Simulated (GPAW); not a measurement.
Sn:

```
CELL_PARAMETERS angstrom
-2.02919 2.02919 1.66076
2.02919 -2.02919 1.66076
2.02919 2.02919 -1.66076
ATOMIC_POSITIONS crystal
Sn 0.00000 0.00000 0.00000
```

This isn't the form of Sn at room conditions, which is tetragonal (white tin).

- Program: GPAW 26.7.0
- Task: relaxation of cell and atoms
- Functional: PBEsol
- Potentials or basis: PAW data sets generated in the run's folder for this functional
- Cutoff: 600 eV
- Basis: pw
- k mesh: 9 × 9 × 9
- Occupations: fermi-dirac, width 0.05 eV
- Spin: no spin polarisation

At the start: pressure -1.9 GPa; volume 27.35 Å³/atom.

Problem. How do energy, volume and symmetry change on relaxing?

Solution. Over 7 steps the energy falls by 18.8 meV/atom and the volume is 26.07 Å³/atom (-4.7 %); space group I4/mmm (No. 139, to 0.05 Å).

The path:
| step | energy change (eV) | largest force (eV/Å) | pressure (GPa) | volume (Å³) |
| --- | --- | --- | --- | --- |
| 1 | 0.0000 | 0.0000 | -1.92 | 27.35 |
| 2 | -0.0054 | 0.0000 | -1.29 | 26.97 |
| 3 | -0.0129 | 0.0000 | 0.51 | 26.00 |
| 4 | -0.0145 | 0.0000 | 0.67 | 25.91 |
| 5 | -0.0179 | 0.0000 | 0.56 | 25.74 |
| 6 | -0.0185 | 0.0000 | 0.17 | 25.95 |
| 7 | -0.0188 | 0.0000 | -0.03 | 26.07 |

Final structure:
```xyz
1
Lattice="-1.9502 1.9502 1.7135 1.9502 -1.9502 1.7135 1.9502 1.9502 -1.7135" Properties=species:S:1:pos:R:3 pbc="T T T"
Sn    0.0000    0.0000    0.0000
```

Caveat: the real-space grid changes only in steps as the cell moves.

The PBEsol cell relaxation behind this took 71 s of wall time on one thread of Arm Neoverse V2. The host was shared, so the time is rough.
